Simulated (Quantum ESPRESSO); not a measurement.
# LiTaO3 (R3c) in Quantum ESPRESSO: single point with PBE

Aim: the single point of LiTaO3 with PBE.

All numbers are computed with Quantum ESPRESSO 7.5; they aren't measurements. Logs are shortened: lines on timing, memory, paths and dates and some standing lists are left out, and cuts for length are marked.

## (1) The structure

It takes space group R3c (No. 161, trigonal). Conventional cell: a = 5.154 Å, b = 5.154 Å, c = 13.783 Å, α = 90.00°, β = 90.00°, γ = 120.00°. Around Ta (site symmetry 3) lie 6 O at 1.91 to 2.07 Å. Around O (site symmetry 1) lie 2 Ta at 1.91 to 2.07 Å and 1 Li at 2.04 Å. Li (site symmetry 3) has 6 O at 2.04 to 2.31 Å as nearest neighbours.

## (2) Single point, PBE

Input file run.py:

```python
import numpy as np
from ase.calculators.espresso import Espresso, EspressoProfile
from ase.io import read

atoms = read('POSCAR')

input_data = {
    'control': {'calculation': 'scf', 'prefix': 'pwscf', 'outdir': './tmp', 'tprnfor': True, 'tstress': True, 'disk_io': 'nowf'},
    'system': {'ecutwfc': 55.0, 'ecutrho': 440.0, 'nbnd': 45, 'occupations': 'smearing', 'smearing': 'fd', 'degauss': 0.00367493},
    'electrons': {'conv_thr': 2e-09, 'electron_maxstep': 120, 'mixing_beta': 0.5},
}
pseudopotentials = {'Li': 'li_pbe_v1.4.uspp.F.UPF', 'O': 'O.pbe-n-kjpaw_psl.0.1.UPF', 'Ta': 'Ta_pbe_v1.uspp.F.UPF'}
profile = EspressoProfile(command='pw.x', pseudo_dir='pseudo')
dft = Espresso(profile=profile, input_data=input_data, pseudopotentials=pseudopotentials, kpts=(6, 6, 6), koffset=(0, 0, 0))
atoms.calc = dft

print(f'energy {atoms.get_potential_energy():.8f} eV')
print('forces (eV/A)')
print(np.round(atoms.get_forces(), 6))
print('stress (eV/A^3, Voigt)')
print(np.round(atoms.get_stress(), 8))
print(f'Fermi level {dft.get_fermi_level():.4f} eV')
```

Input file POSCAR:

```
LiTaO3
1.0
    2.5770000000      1.4878316437      4.5943333333
   -2.5770000000      1.4878316437      4.5943333333
    0.0000000000     -2.9756632874      4.5943333333
Ta O Li
2 6 2
Direct
    0.4991000000      0.4991000000      0.4991000000
    0.9991000000      0.9991000000      0.9991000000
    0.1363000000      0.7735700000      0.3807300000
    0.7735700000      0.3807300000      0.1363000000
    0.3807300000      0.1363000000      0.7735700000
    0.8807300000      0.2735700000      0.6363000000
    0.6363000000      0.8807300000      0.2735700000
    0.2735700000      0.6363000000      0.8807300000
    0.2192000000      0.2192000000      0.2192000000
    0.7192000000      0.7192000000      0.7192000000
```

Potentials or basis: SSSP 1.3 efficiency PBE.

Launch:

```console
> OMP_NUM_THREADS=1 python run.py
```

Output:

```text
energy -7671.38952388 eV
forces (eV/A)
[[-0.       -0.        0.273202]
 [-0.       -0.        0.273202]
 [-0.229178 -0.111702 -0.074931]
 [ 0.017852  0.254325 -0.074931]
 [ 0.211326 -0.142623 -0.074931]
 [-0.017852  0.254325 -0.074931]
 [-0.211326 -0.142623 -0.074931]
 [ 0.229178 -0.111702 -0.074931]
 [-0.       -0.       -0.04841 ]
 [-0.       -0.       -0.04841 ]]
stress (eV/A^3, Voigt)
[-0.03395071 -0.03395071 -0.03289851 -0.          0.          0.        ]
Fermi level 9.7606 eV
```

espresso.pwi:

```text
&CONTROL
   calculation      = 'scf'
   tstress          = .true.
   tprnfor          = .true.
   outdir           = './tmp'
   prefix           = 'pwscf'
   disk_io          = 'nowf'
   pseudo_dir       = 'pseudo'
/
&SYSTEM
   nbnd             = 45
   ecutwfc          = 55.0
   ecutrho          = 440.0
   occupations      = 'smearing'
   degauss          = 0.00367493
   smearing         = 'fd'
   ntyp             = 3
   nat              = 10
   ibrav            = 0
/
&ELECTRONS
   electron_maxstep = 120
   conv_thr         = 2e-09
   mixing_beta      = 0.5
/
&IONS
/
&CELL
/
&FCP
/
&RISM
/
ATOMIC_SPECIES
Ta 180.94788 Ta_pbe_v1.uspp.F.UPF
O 15.999 O.pbe-n-kjpaw_psl.0.1.UPF
Li 6.94 li_pbe_v1.4.uspp.F.UPF

K_POINTS automatic
6 6 6  0 0 0

CELL_PARAMETERS angstrom
2.57700000000000 1.48783164370000 4.59433333330000
-2.57700000000000 1.48783164370000 4.59433333330000
0.00000000000000 -2.97566328740000 4.59433333330000

ATOMIC_POSITIONS angstrom
Ta -0.0000000000 0.0000000000 6.8790953000  
Ta 0.0000000000 -0.0000000000 13.7705952999  
O -1.6422447900 0.2208090942 5.9294466000  
O 1.0123486800 1.3118211603 5.9294466000  
O 0.6298961100 -1.5326302545 5.9294466000  
O 1.5646513200 -0.1760104834 8.2266132666  
O -0.6298961100 1.4430330329 8.2266132666  
O -0.9347552100 -1.2670225495 8.2266132666  
Li -0.0000000000 -0.0000000000 3.0212336000  
Li -0.0000000000 0.0000000000 9.9127335999
```

espresso.pwo:

```text
This program is part of the open-source Quantum ESPRESSO suite
     for quantum simulation of materials; please cite
         "P. Giannozzi et al., J. Phys.:Condens. Matter 21 395502 (2009);
         "P. Giannozzi et al., J. Phys.:Condens. Matter 29 465901 (2017);
         "P. Giannozzi et al., J. Chem. Phys. 152 154105 (2020);
     in publications or presentations arising from this work. More details at

Warning: card &CELL ignored
Warning: card &FCP ignored
Warning: card &RISM ignored

     file O.pbe-n-kjpaw_psl.0.1.UPF: wavefunction(s)  2P renormalized
     Message from routine setup:
     using ibrav=0 with symmetry is DISCOURAGED, use correct ibrav instead

     G-vector sticks info
     --------------------
     sticks:   dense  smooth     PW     G-vecs:    dense   smooth      PW
     Sum        3113    1557    467               111339    39287    6299

     Using Slab Decomposition

     bravais-lattice index     =            0
     lattice parameter (alat)  =      10.3440  a.u.
     unit-cell volume          =     713.2447 (a.u.)^3
     number of atoms/cell      =           10
     number of atomic types    =            3
     number of electrons       =        68.00
     number of Kohn-Sham states=           45
     kinetic-energy cutoff     =      55.0000  Ry
     charge density cutoff     =     440.0000  Ry
     scf convergence threshold =      2.0E-09
     mixing beta               =       0.5000
     number of iterations used =            8  plain     mixing
     Exchange-correlation=  SLA  PW   PBX  PBC
                           (   1   4   3   4   0   0   0)

     celldm(1)=  10.343980  celldm(2)=   0.000000  celldm(3)=   0.000000
     celldm(4)=   0.000000  celldm(5)=   0.000000  celldm(6)=   0.000000

     crystal axes: (cart. coord. in units of alat)
               a(1) = (   0.470788   0.271810   0.839332 )
               a(2) = (  -0.470788   0.271810   0.839332 )
               a(3) = (   0.000000  -0.543619   0.839332 )

     reciprocal axes: (cart. coord. in units 2 pi/alat)
               b(1) = (  1.062049  0.613174  0.397141 )
               b(2) = ( -1.062049  0.613174  0.397141 )
               b(3) = (  0.000000 -1.226348  0.397141 )

     PseudoPot. # 1 for Ta read from file:
     Ta_pbe_v1.uspp.F.UPF
     Pseudo is Ultrasoft + core correction, Zval = 13.0
     Generated by new atomic code, or converted to UPF format
     Using radial grid of  921 points,  7 beta functions with:
                l(1) =   0
                l(2) =   0
                l(3) =   1
                l(4) =   1
                l(5) =   2
                l(6) =   2
                l(7) =   3
     Q(r) pseudized with  6 coefficients,  rinner =    1.300   1.300   1.300
                                                       1.300   1.300   1.300
                                                       1.300

     PseudoPot. # 2 for O  read from file:
     O.pbe-n-kjpaw_psl.0.1.UPF
     Pseudo is Projector augmented-wave + core cor, Zval =  6.0
     Generated using "atomic" code by A. Dal Corso  v.5.0.99 svn rev. 10869
     Shape of augmentation charge: BESSEL
     Using radial grid of 1095 points,  4 beta functions with:
                l(1) =   0
                l(2) =   0
                l(3) =   1
                l(4) =   1
     Q(r) pseudized with 0 coefficients

     PseudoPot. # 3 for Li read from file:
     li_pbe_v1.4.uspp.F.UPF
     Pseudo is Ultrasoft, Zval =  3.0
     Generated by new atomic code, or converted to UPF format
     Using radial grid of  751 points,  5 beta functions with:
                l(1) =   0
                l(2) =   0
                l(3) =   0
                l(4) =   1
                l(5) =   1
     Q(r) pseudized with 10 coefficients,  rinner =    1.150   1.150   1.150

     atomic species   valence    mass     pseudopotential
     Ta               13.00   180.94788     Ta( 1.00)
     O                 6.00    15.99900     O ( 1.00)
     Li                3.00     6.94000     Li( 1.00)

      6 Sym. Ops. (no inversion) found ( 3 have fractional translation)

   Cartesian axes

     site n.     atom                  positions (alat units)
         1        Ta     tau(   1) = (  -0.0000000   0.0000000   1.2567315  )
         2        Ta     tau(   2) = (   0.0000000  -0.0000000   2.5157293  )
         3        O      tau(   3) = (  -0.3000192   0.0403393   1.0832417  )
         4        O      tau(   4) = (   0.1849445   0.2396546   1.0832417  )
         5        O      tau(   5) = (   0.1150748  -0.2799939   1.0832417  )
         6        O      tau(   6) = (   0.2858438  -0.0321551   1.5029076  )
         7        O      tau(   7) = (  -0.1150748   0.2636255   1.5029076  )
         8        O      tau(   8) = (  -0.1707690  -0.2314704   1.5029076  )
         9        Li     tau(   9) = (  -0.0000000  -0.0000000   0.5519446  )
        10        Li     tau(  10) = (  -0.0000000   0.0000000   1.8109423  )

     number of k points=    32  Fermi-Dirac smearing, width (Ry)=  0.0037
                       cart. coord. in units 2pi/alat
        k(    1) = (   0.0000000   0.0000000   0.0000000), wk =   0.0092593
        k(    2) = (   0.0000000  -0.2043914   0.0661902), wk =   0.0555556
        k(    3) = (   0.0000000  -0.4087827   0.1323804), wk =   0.0555556
        k(    4) = (  -0.0000000   0.6131741  -0.1985707), wk =   0.0277778
        k(    5) = (  -0.1770081  -0.1021957   0.1323804), wk =   0.0555556
        k(    6) = (  -0.1770081  -0.3065870   0.1985707), wk =   0.1111111
[... 24 lines left out ...]
        k(   31) = (   0.8850405   0.3065870  -0.1985707), wk =   0.0555556
        k(   32) = (  -0.0000000   0.0000000  -0.5957120), wk =   0.0092593

     Dense  grid:   111339 G-vectors     FFT dimensions: (  72,  72,  72)

     Smooth grid:    39287 G-vectors     FFT dimensions: (  50,  50,  50)

     Initial potential from superposition of free atoms

     starting charge      67.0963, renormalised to      68.0000

     negative rho (up, down):  1.917E-01 0.000E+00
     Starting wfcs are   60 randomized atomic wfcs

     Self-consistent Calculation

     iteration #  1     ecut=    55.00 Ry     beta= 0.50
     Davidson diagonalization with overlap
     ethr =  1.00E-02,  avg # of iterations =  2.1

     negative rho (up, down):  1.946E-01 0.000E+00

     total energy              =    -562.68884339 Ry
     estimated scf accuracy    <       3.00130426 Ry

     iteration #  2     ecut=    55.00 Ry     beta= 0.50
     Davidson diagonalization with overlap
     ethr =  4.41E-03,  avg # of iterations =  3.3
[... 81 lines left out ...]
     iteration # 11     ecut=    55.00 Ry     beta= 0.50
     Davidson diagonalization with overlap
     ethr =  2.01E-11,  avg # of iterations =  2.0

     negative rho (up, down):  2.006E-01 0.000E+00

     End of self-consistent calculation

          k = 0.0000 0.0000 0.0000 (  4947 PWs)   bands (ev):

   -59.2498 -59.2452 -34.9703 -34.9677 -25.9129 -25.9129 -25.8814 -25.7978
   -25.7978 -25.7464  -9.7292  -8.8376  -8.8376  -7.8622  -7.7119  -7.7119
     2.9503   3.0151   3.0151   3.3708   3.3708   3.6619   5.3639   5.3639
     5.5393   6.3641   6.8999   6.9975   6.9975   7.1805   7.1805   7.3018
     7.6517   7.6517  11.5789  11.5789  11.9222  13.6184  13.6184  14.1640
    14.6660  16.6668  16.6668  18.1006  19.1907

          k = 0.0000-0.2044 0.0662 (  4922 PWs)   bands (ev):

   -59.2495 -59.2455 -34.9702 -34.9679 -25.9063 -25.9055 -25.8722 -25.8063
   -25.8058 -25.7554  -9.6113  -8.7776  -8.7743  -7.9511  -7.8403  -7.8013
     3.0012   3.1299   3.1991   3.4676   3.5732   3.8655   5.0982   5.2522
     5.3038   6.3055   6.6800   6.7633   6.9484   7.1219   7.2861   7.3515
     7.5268   7.5920  11.7106  11.7290  12.0668  13.6352  13.7174  13.9529
    15.0617  16.5351  16.6978  18.3561  19.0407
[... 192 lines left out ...]
   -59.2478 -59.2471 -34.9693 -34.9688 -25.9176 -25.9155 -25.8760 -25.8150
   -25.7670 -25.7650  -9.1669  -8.9845  -8.6148  -8.1729  -7.9648  -7.9066
     2.7894   2.8511   3.3145   3.7597   4.2080   4.9660   5.1359   5.2718
     5.7559   5.9098   6.1375   6.2003   6.5503   6.7010   6.9162   7.0566
     7.1478   7.4705  11.9015  12.2979  12.9206  13.0252  13.6341  13.8880
    16.4035  16.6372  17.0049  17.8495  18.4221

          k = 0.7080-0.0000-0.1986 (  4902 PWs)   bands (ev):

   -59.2474 -59.2474 -34.9691 -34.9691 -25.9074 -25.9074 -25.8456 -25.8456
   -25.7756 -25.7756  -9.0064  -9.0064  -8.4217  -8.4217  -7.9994  -7.9994
     2.9594   2.9594   3.7429   3.7429   4.4255   4.4255   4.8977   4.8977
     5.5914   5.5914   6.3680   6.3680   6.6646   6.6646   7.0691   7.0691
     7.4203   7.4203  12.0733  12.0733  13.0056  13.0056  13.6399  13.6399
    16.4632  16.4632  17.6263  17.6263  18.6358

          k = 0.5310 0.3066-0.1986 (  4889 PWs)   bands (ev):

   -59.2481 -59.2468 -34.9695 -34.9687 -25.9122 -25.9093 -25.8933 -25.8007
   -25.7756 -25.7647  -9.2432  -8.8868  -8.6980  -8.0598  -7.9848  -7.9318
     2.9201   2.9683   3.1317   3.3799   4.5551   4.8036   5.0756   5.2754
     5.6691   5.8260   6.3254   6.5312   6.6758   6.7599   6.7696   6.9161
     7.1774   7.5070  11.8580  12.2155  12.8889  13.0608  13.5628  13.9370
    16.3909  16.4698  17.1030  18.1337  18.4523
[... 48 lines left out ...]
   -59.2475 -59.2475 -34.9691 -34.9691 -25.8561 -25.8561 -25.8561 -25.8561
   -25.8157 -25.8157  -8.8725  -8.8725  -8.3088  -8.3088  -8.3088  -8.3088
     4.0329   4.0329   4.0329   4.0329   4.1242   4.1242   4.9465   4.9465
     4.9465   4.9465   5.0613   5.0613   6.9807   6.9807   7.3729   7.3729
     7.3729   7.3729  12.9376  12.9376  13.2253  13.2253  13.2253  13.2253
    16.7660  16.7660  17.6023  17.6023  17.6023

     the Fermi energy is     9.7606 ev

!    total energy              =    -563.83677962 Ry
     estimated scf accuracy    <          3.1E-10 Ry
     smearing contrib. (-TS)   =       0.00000000 Ry
     internal energy E=F+TS    =    -563.83677962 Ry

     The total energy is F=E-TS. E is the sum of the following terms:
     one-electron contribution =    -145.07157022 Ry
     hartree contribution      =     104.25686807 Ry
     xc contribution           =    -136.35555145 Ry
     ewald contribution        =    -329.59915487 Ry
     one-center paw contrib.   =     -57.06737114 Ry

     convergence has been achieved in  11 iterations

     negative rho (up, down):  2.006E-01 0.000E+00

     Forces acting on atoms (cartesian axes, Ry/au):

     atom    1 type  1   force =    -0.00000000   -0.00000000    0.01062588
     atom    2 type  1   force =    -0.00000000   -0.00000000    0.01062588
     atom    3 type  2   force =    -0.00891361   -0.00434452   -0.00291435
     atom    4 type  2   force =     0.00069434    0.00989167   -0.00291435
     atom    5 type  2   force =     0.00821927   -0.00554715   -0.00291435
     atom    6 type  2   force =    -0.00069434    0.00989167   -0.00291435
     atom    7 type  2   force =    -0.00821927   -0.00554715   -0.00291435
     atom    8 type  2   force =     0.00891361   -0.00434452   -0.00291435
     atom    9 type  3   force =    -0.00000000   -0.00000000   -0.00188283
     atom   10 type  3   force =    -0.00000000   -0.00000000   -0.00188283

     Total force =     0.029561     Total SCF correction =     0.000019

     Computing stress (Cartesian axis) and pressure

     negative rho (up, down):  2.006E-01 0.000E+00
          total   stress  (Ry/bohr**3)                   (kbar)     P=       53.83
   0.00036977  -0.00000000  -0.00000000           54.40       -0.00       -0.00
   0.00000000   0.00036977   0.00000000            0.00       54.40        0.00
   0.00000000   0.00000000   0.00035831            0.00        0.00       52.71

=------------------------------------------------------------------------------=
   JOB DONE.
=------------------------------------------------------------------------------=
```

Run time: 4.2 min. Hardware: 1 thread of Intel Xeon Platinum 8259CL at 2.50GHz (Skylake/Cascade Lake), shared host; peak memory 0.87 GiB.

Results:

* Free energy: -7671.3902 eV
* Pressure: 5.4 GPa
* Largest force: 0.273 eV/Å
* Band gap on the k mesh: 3.91 eV, indirect (least direct gap 3.93 eV)

Forces on the atoms (eV/Å):
```
Ta   0.000  0.000  0.273
Ta   0.000  0.000  0.273
O   -0.229 -0.112 -0.075
O    0.018  0.254 -0.075
O    0.211 -0.143 -0.075
O   -0.018  0.254 -0.075
O   -0.211 -0.143 -0.075
O    0.229 -0.112 -0.075
Li   0.000  0.000 -0.048
Li   0.000  0.000 -0.048
```

Caveat: spin-orbit coupling is left out, which moves the levels of the heavy elements.
